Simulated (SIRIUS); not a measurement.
The system is YS.

```xyz
2
Lattice="0.0000 2.7437 2.7437 2.7437 0.0000 2.7437 2.7437 2.7437 0.0000" Properties=species:S:1:pos:R:3 pbc="T T T"
Y     2.7437    2.7437    2.7437
S     0.0000    0.0000    0.0000
```

- Program: SIRIUS 7.12.0
- Task: single point
- Functional: PBE
- Potentials or basis: all-electron FP-LAPW
- Cutoff: 163 eV
- Basis: apw+lo standard
- k mesh: 8 × 8 × 8
- Occupations: fermi-dirac, width 0.05 eV
- Spin: no spin polarisation

On this cell: largest force zero by symmetry; band gap on the k mesh none (metal or under the smearing width).

The same run follows on a disturbed copy (atoms moved at random):

```xyz
2
Lattice="0.0000 2.7437 2.7437 2.7437 0.0000 2.7437 2.7437 2.7437 0.0000" Properties=species:S:1:pos:R:3 pbc="T T T"
Y     2.7196    2.7114    2.7405
S     0.0395   -0.0153    0.0007
```

Task: What changes?

Result: The energy (extrapolated to zero smearing) moves by +8.3 meV/atom; largest force 0.499 eV/Å; band gap on the k mesh none (metal or under the smearing width).

Forces on the atoms (eV/Å):
```
Y    0.482  0.126  0.029
S   -0.479 -0.125 -0.029
```

Run times: of two timed runs behind this (PBE single point; inputs of 2 atoms), the shorter needed 44 s of wall time and the longer 3.2 min, on one thread of Arm Neoverse V1. The hosts were shared, so the times are rough.
